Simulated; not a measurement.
## CaIn: how the half-step-shifted k-point mesh moves the results

Level of theory: DFT PBE, scalar-relativistic, plane waves, PAW.

```yaml
crystal:
  lattice:
    - [3.84337, 0.00000, 0.00000]
    - [0.00000, 3.84337, 0.00000]
    - [0.00000, 0.00000, 3.84337]
  atoms:
    - { symbol: Ca, position: [0.00000, 0.00000, 0.00000] }
    - { symbol: In, position: [0.50000, 0.50000, 0.50000] }
```

| Property | Result |
| --- | --- |
| plane-wave cutoff | 420 eV |
| occupation rule | Gaussian smearing, 0.1 eV |
| spin treatment | unpolarised |

The atoms stay fixed while the half-step-shifted k-point mesh is varied. ΔE is the energy extrapolated to zero smearing, less that of the reference run (12×12×12 Γ-centred mesh, Gaussian smearing 0.1 eV). The cell isn't necessarily relaxed at this level. Pressure is positive in compression.

```json
{"shifted mesh": "6×6×6", "ΔE (meV/atom)": "19.2", "P (GPa)": "0.74", "irreducible points": "10"}
{"shifted mesh": "8×8×8", "ΔE (meV/atom)": "-1.40", "P (GPa)": "0.58", "irreducible points": "20"}
{"shifted mesh": "10×10×10", "ΔE (meV/atom)": "-0.24", "P (GPa)": "0.52", "irreducible points": "35"}
```

Time and hardware: 3 timed runs behind this (PBE single point; inputs of 2 atoms) took 0.97 to 1.6 s of wall time each, on 2 threads (processor not recorded). The program was a development build.
